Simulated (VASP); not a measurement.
# FeNi (Tetrataenite) (P4/mmm) in VASP: notebook, part 2 of 2

VASP 6.6.1. Earlier steps stand in the parts before.

## Step 3: Band structure, PBE, collinear spin, ferromagnetic start

Contents of POSCAR:

```
FeNi
1.0
    2.5330000000      0.0000000000      0.0000000000
    0.0000000000      2.5330000000      0.0000000000
    0.0000000000      0.0000000000      3.5820000000
Ni Fe
1 1
Direct
    0.5000000000      0.5000000000      0.5000000000
    0.0000000000      0.0000000000      0.0000000000
```

Contents of INCAR.step1:

```
PREC = Accurate
ENCUT = 520
EDIFF = 1E-6
ISMEAR = -1
SIGMA = 0.05
LREAL = False
LASPH = True
NELM = 150
ALGO = Normal
ISIF = 2
LWAVE = False
LCHARG = True
ISPIN = 2
MAGMOM = 1 3
LORBIT = 11
LMAXMIX = 4
GGA = PE
NBANDS = 20
```

Contents of KPOINTS.step1:

```
regular mesh
0
Gamma
  10 10 8
```

Contents of INCAR.step2:

```
PREC = Accurate
ENCUT = 520
EDIFF = 1E-6
ISMEAR = 0
SIGMA = 0.05
LREAL = False
LASPH = True
NELM = 150
ALGO = Normal
ISIF = 2
LWAVE = False
LCHARG = False
ISPIN = 2
MAGMOM = 1 3
LORBIT = 11
LMAXMIX = 4
GGA = PE
NBANDS = 20
ICHARG = 11
```

Contents of KPOINTS.step2:

```
path GXMGZRAZ,XR,MA
10
line-mode
reciprocal
 0.0000000000  0.0000000000  0.0000000000  G
 0.0000000000  0.5000000000  0.0000000000  X

 0.0000000000  0.5000000000  0.0000000000  X
 0.5000000000  0.5000000000  0.0000000000  M

 0.5000000000  0.5000000000  0.0000000000  M
 0.0000000000  0.0000000000  0.0000000000  G

 0.0000000000  0.0000000000  0.0000000000  G
 0.0000000000  0.0000000000  0.5000000000  Z

 0.0000000000  0.0000000000  0.5000000000  Z
 0.0000000000  0.5000000000  0.5000000000  R

 0.0000000000  0.5000000000  0.5000000000  R
 0.5000000000  0.5000000000  0.5000000000  A

 0.5000000000  0.5000000000  0.5000000000  A
 0.0000000000  0.0000000000  0.5000000000  Z

 0.0000000000  0.5000000000  0.0000000000  X
 0.0000000000  0.5000000000  0.5000000000  R

 0.5000000000  0.5000000000  0.0000000000  M
 0.5000000000  0.5000000000  0.5000000000  A
```

Potentials or basis: VASP PAW PBE potentials, release 64 (Ni, Fe).

On the command line:

```console
> cat potpaw_PBE.64/Ni/POTCAR potpaw_PBE.64/Fe/POTCAR > POTCAR
> cp INCAR.step1 INCAR
> cp KPOINTS.step1 KPOINTS
> mpirun -np 1 vasp_std > vasp.out
> cp INCAR.step2 INCAR
> cp KPOINTS.step2 KPOINTS
> mpirun -np 1 vasp_std > vasp.out
```

Wall time 52 s (1 thread of Intel Xeon 6975P-C (Granite Rapids), shared host); peak memory 0.19 GiB.

It converged, with:

```yaml
Band_gap_along_the_path: none (metal or under the smearing width)
Net_moment: 3.31 μB per cell
```

Levels at the corners of the path, in eV from the Fermi level:
Spin up:
| point | band 7 | band 8 | band 9 | band 10 | band 11 | band 12 | band 13 | band 14 |
| --- | --- | --- | --- | --- | --- | --- | --- | --- |
| Γ | -1.61 | -1.49 | -0.73 | -0.51 | -0.51 | 2.38 | 9.06 | 14.31 |
| X | -2.11 | -1.74 | -1.52 | -1.43 | 0.66 | 1.17 | 11.25 | 11.26 |
| X | -2.11 | -1.74 | -1.52 | -1.43 | 0.66 | 1.17 | 11.25 | 11.26 |
| M | -0.73 | -0.51 | -0.51 | -0.24 | 2.40 | 2.40 | 8.85 | 9.26 |
| M | -0.73 | -0.51 | -0.51 | -0.24 | 2.40 | 2.40 | 8.85 | 9.26 |
| Γ | -1.61 | -1.49 | -0.73 | -0.51 | -0.51 | 2.38 | 9.06 | 14.31 |
| Γ | -1.61 | -1.49 | -0.73 | -0.51 | -0.51 | 2.38 | 9.06 | 14.31 |
| Z | -1.76 | -1.76 | -1.61 | -1.61 | -1.21 | -1.02 | 18.48 | 18.48 |
| Z | -1.76 | -1.76 | -1.61 | -1.61 | -1.21 | -1.02 | 18.48 | 18.48 |
| R | -0.84 | -0.75 | -0.68 | -0.66 | -0.31 | -0.24 | 5.47 | 5.95 |
| R | -0.84 | -0.75 | -0.68 | -0.66 | -0.31 | -0.24 | 5.47 | 5.95 |
| A | -1.76 | -1.60 | -0.72 | -0.24 | 7.59 | 7.59 | 7.62 | 7.62 |
| A | -1.76 | -1.60 | -0.72 | -0.24 | 7.59 | 7.59 | 7.62 | 7.62 |
| Z | -1.76 | -1.76 | -1.61 | -1.61 | -1.21 | -1.02 | 18.48 | 18.48 |
| X | -2.11 | -1.74 | -1.52 | -1.43 | 0.66 | 1.17 | 11.25 | 11.26 |
| R | -0.84 | -0.75 | -0.68 | -0.66 | -0.31 | -0.24 | 5.47 | 5.95 |
| M | -0.73 | -0.51 | -0.51 | -0.24 | 2.40 | 2.40 | 8.85 | 9.26 |
| A | -1.76 | -1.60 | -0.72 | -0.24 | 7.59 | 7.59 | 7.62 | 7.62 |
Spin down:
```tsv
point	band 3	band 4	band 5	band 6	band 7	band 8	band 9	band 10	band 11	band 12
Γ	-3.15	-1.32	-1.32	-0.86	-0.47	0.38	1.62	1.62	2.04	2.47
X	-2.41	-2.10	-1.40	-1.18	-0.89	-0.74	0.82	1.19	1.47	3.39
X	-2.41	-2.10	-1.40	-1.18	-0.89	-0.74	0.82	1.19	1.47	3.39
M	-3.20	-3.20	0.36	0.67	1.37	1.37	1.71	2.35	2.47	2.47
M	-3.20	-3.20	0.36	0.67	1.37	1.37	1.71	2.35	2.47	2.47
Γ	-3.15	-1.32	-1.32	-0.86	-0.47	0.38	1.62	1.62	2.04	2.47
Γ	-3.15	-1.32	-1.32	-0.86	-0.47	0.38	1.62	1.62	2.04	2.47
Z	-2.53	-1.60	-1.30	-0.94	-0.94	-0.41	0.32	0.85	0.85	1.97
Z	-2.53	-1.60	-1.30	-0.94	-0.94	-0.41	0.32	0.85	0.85	1.97
R	-1.57	-1.50	-1.23	-0.52	-0.33	-0.17	0.54	1.44	1.58	1.81
R	-1.57	-1.50	-1.23	-0.52	-0.33	-0.17	0.54	1.44	1.58	1.81
A	-2.42	-2.39	-1.49	-1.49	-0.74	0.36	1.22	2.35	8.13	8.13
A	-2.42	-2.39	-1.49	-1.49	-0.74	0.36	1.22	2.35	8.13	8.13
Z	-2.53	-1.60	-1.30	-0.94	-0.94	-0.41	0.32	0.85	0.85	1.97
X	-2.41	-2.10	-1.40	-1.18	-0.89	-0.74	0.82	1.19	1.47	3.39
R	-1.57	-1.50	-1.23	-0.52	-0.33	-0.17	0.54	1.44	1.58	1.81
M	-3.20	-3.20	0.36	0.67	1.37	1.37	1.71	2.35	2.47	2.47
A	-2.42	-2.39	-1.49	-1.49	-0.74	0.36	1.22	2.35	8.13	8.13
```

Caveat: the log is that of the step along the path at fixed density, whose energy, stress, charges and moments have no meaning.

## Step 4: Band structure, LDA, collinear spin, ferromagnetic start

POSCAR is that of step 3.

Contents of INCAR.step1:

```
ALGO     = Normal         # electronic algorithm
EDIFF    = 1E-6           # SCF threshold, eV
ENCUT    = 520            # plane-wave cutoff, eV
ISIF     = 2              # what is computed and relaxed
ISMEAR   = -1             # smearing method
ISPIN    = 2              # spin polarisation
LASPH    = T              # aspherical terms in the spheres
LCHARG   = T              # write CHGCAR
LMAXMIX  = 4              # l up to which the mixer works
LORBIT   = 11             # projections on sites
LREAL    = F              # projectors in reciprocal space
LWAVE    = F              # write WAVECAR
MAGMOM   = 1 3            # initial moments
NELM     = 100            # most SCF steps
PREC     = Accurate       # precision mode
SIGMA    = 0.05           # smearing width, eV
```

Contents of KPOINTS.step1:

```
k-points
0
Gamma
  10 10 8
```

Contents of INCAR.step2:

```
ALGO     = Normal         # electronic algorithm
EDIFF    = 1E-6           # SCF threshold, eV
ENCUT    = 520            # plane-wave cutoff, eV
ICHARG   = 11             # starting density
ISIF     = 2              # what is computed and relaxed
ISMEAR   = 0              # smearing method
ISPIN    = 2              # spin polarisation
LASPH    = T              # aspherical terms in the spheres
LCHARG   = F              # write CHGCAR
LMAXMIX  = 4              # l up to which the mixer works
LORBIT   = 11             # projections on sites
LREAL    = F              # projectors in reciprocal space
LWAVE    = F              # write WAVECAR
MAGMOM   = 1 3            # initial moments
NELM     = 100            # most SCF steps
PREC     = Accurate       # precision mode
SIGMA    = 0.05           # smearing width, eV
```

KPOINTS.step2: that of step 3 with these lines changed.

```diff
@@ -1,3 +1,3 @@
 path GXMGZRAZ,XR,MA
-10
+20
 line-mode
```

Potentials or basis: VASP PAW LDA potentials, release 64 (Ni, Fe).

On the command line:

```console
> cat potpaw_LDA.64/Ni/POTCAR potpaw_LDA.64/Fe/POTCAR > POTCAR
> cp INCAR.step1 INCAR
> cp KPOINTS.step1 KPOINTS
> mpirun -np 1 vasp_std > vasp.out
> cp INCAR.step2 INCAR
> cp KPOINTS.step2 KPOINTS
> mpirun -np 1 vasp_std > vasp.out
```

Wall time 50 s (1 thread of Intel Xeon 6975P-C (Granite Rapids), shared host); peak memory 0.21 GiB.

Results (log left out):

| Quantity | Value |
| --- | --- |
| Band gap along the path | none (metal or under the smearing width) |
| Net moment | 3.24 μB per cell |

Levels at the corners of the path, in eV from the Fermi level:
Spin up:
| point | band 7 | band 8 | band 9 | band 10 | band 11 | band 12 | band 13 | band 14 |
| --- | --- | --- | --- | --- | --- | --- | --- | --- |
| Γ | -1.41 | -1.30 | -0.55 | -0.35 | -0.35 | 2.38 | 9.16 | 14.27 |
| X | -1.82 | -1.70 | -1.38 | -1.26 | 0.76 | 1.37 | 11.28 | 11.32 |
| X | -1.82 | -1.70 | -1.38 | -1.26 | 0.76 | 1.37 | 11.28 | 11.32 |
| M | -0.58 | -0.35 | -0.35 | -0.02 | 2.40 | 2.40 | 8.92 | 9.39 |
| M | -0.58 | -0.35 | -0.35 | -0.02 | 2.40 | 2.40 | 8.92 | 9.39 |
| Γ | -1.41 | -1.30 | -0.55 | -0.35 | -0.35 | 2.38 | 9.16 | 14.27 |
| Γ | -1.41 | -1.30 | -0.55 | -0.35 | -0.35 | 2.38 | 9.16 | 14.27 |
| Z | -1.57 | -1.57 | -1.51 | -1.51 | -0.97 | -0.89 | 18.41 | 18.43 |
| Z | -1.57 | -1.57 | -1.51 | -1.51 | -0.97 | -0.89 | 18.41 | 18.42 |
| R | -0.70 | -0.59 | -0.48 | -0.45 | -0.28 | -0.22 | 5.53 | 6.06 |
| R | -0.70 | -0.59 | -0.48 | -0.45 | -0.28 | -0.22 | 5.53 | 6.06 |
| A | -1.51 | -1.44 | -0.60 | -0.02 | 7.60 | 7.60 | 7.67 | 7.67 |
| A | -1.51 | -1.44 | -0.60 | -0.02 | 7.60 | 7.60 | 7.67 | 7.67 |
| Z | -1.57 | -1.57 | -1.51 | -1.51 | -0.97 | -0.89 | 18.41 | 18.42 |
| X | -1.82 | -1.70 | -1.38 | -1.26 | 0.76 | 1.37 | 11.28 | 11.32 |
| R | -0.70 | -0.59 | -0.48 | -0.45 | -0.28 | -0.22 | 5.53 | 6.06 |
| M | -0.58 | -0.35 | -0.35 | -0.02 | 2.40 | 2.40 | 8.92 | 9.39 |
| A | -1.51 | -1.44 | -0.60 | -0.02 | 7.60 | 7.60 | 7.67 | 7.67 |
Spin down:
| point | band 5 | band 6 | band 7 | band 8 | band 9 | band 10 |
| --- | --- | --- | --- | --- | --- | --- |
| Γ | -1.32 | -0.88 | -0.42 | 0.26 | 1.58 | 1.58 |
| X | -1.40 | -1.12 | -0.96 | -0.72 | 0.61 | 1.12 |
| X | -1.40 | -1.12 | -0.96 | -0.72 | 0.61 | 1.12 |
| M | 0.26 | 0.56 | 1.34 | 1.34 | 1.59 | 2.37 |
| M | 0.26 | 0.56 | 1.34 | 1.34 | 1.59 | 2.37 |
| Γ | -1.32 | -0.88 | -0.42 | 0.26 | 1.58 | 1.58 |
| Γ | -1.32 | -0.88 | -0.42 | 0.26 | 1.58 | 1.58 |
| Z | -1.32 | -0.92 | -0.92 | -0.35 | 0.16 | 0.79 |
| Z | -1.32 | -0.92 | -0.92 | -0.35 | 0.16 | 0.79 |
| R | -1.26 | -0.59 | -0.12 | 0.08 | 0.46 | 1.26 |
| R | -1.26 | -0.59 | -0.12 | 0.08 | 0.46 | 1.26 |
| A | -1.49 | -1.49 | -0.78 | 0.26 | 1.04 | 2.37 |
| A | -1.49 | -1.49 | -0.78 | 0.26 | 1.04 | 2.37 |
| Z | -1.32 | -0.92 | -0.92 | -0.35 | 0.16 | 0.79 |
| X | -1.40 | -1.12 | -0.96 | -0.72 | 0.61 | 1.12 |
| R | -1.26 | -0.59 | -0.12 | 0.08 | 0.46 | 1.26 |
| M | 0.26 | 0.56 | 1.34 | 1.34 | 1.59 | 2.37 |
| A | -1.49 | -1.49 | -0.78 | 0.26 | 1.04 | 2.37 |

Caveat: the log is that of the step along the path at fixed density, whose energy, stress, charges and moments have no meaning.

## Step 5: The reference run

An earlier run on the cell as given: functional PBE; potentials or basis VASP PAW PBE potentials, release 64 (Ni, Fe); cutoff 520 eV; k mesh 10 × 10 × 8; occupations fermi-dirac, width 0.05 eV; collinear spin, ferromagnetic start; starting moments [1.0, 3.0] μB.

* Pressure: -2.6 GPa
* Band gap on the k mesh: none (metal or under the smearing width)
* Net moment: 3.31 μB per cell
* Site moments: Ni +0.64; Fe +2.69 μB
* Valence electrons inside the program's atomic spheres: Ni 9.32; Fe 7.12

## Step 6: Summary

| task | level | potentials or basis | pressure (GPa) | moment (μB) |
| --- | --- | --- | --- | --- |
| band structure | TPSS | VASP PAW PBE potentials, release 64 (Ni, Fe) | -8.5 | 3.35 |
| band structure | PBE | VASP PAW PBE potentials, release 64 (Ni, Fe) | - | 3.31 |
| band structure | LDA | VASP PAW LDA potentials, release 64 (Ni, Fe) | - | 3.24 |
| single point | PBE | VASP PAW PBE potentials, release 64 (Ni, Fe) | -2.6 | 3.31 |

Alike in all rows: spin collinear, ferromagnetic start; cell as given; k mesh 10 × 10 × 8; cutoff (eV) 520; smearing fermi-dirac 0.05 eV.

Caveats: the PAW data sets were made with another functional, which shifts forces and pressure a little (some runs).

Total energies depend on the potentials used, so only differences within one code and one set of settings carry meaning.
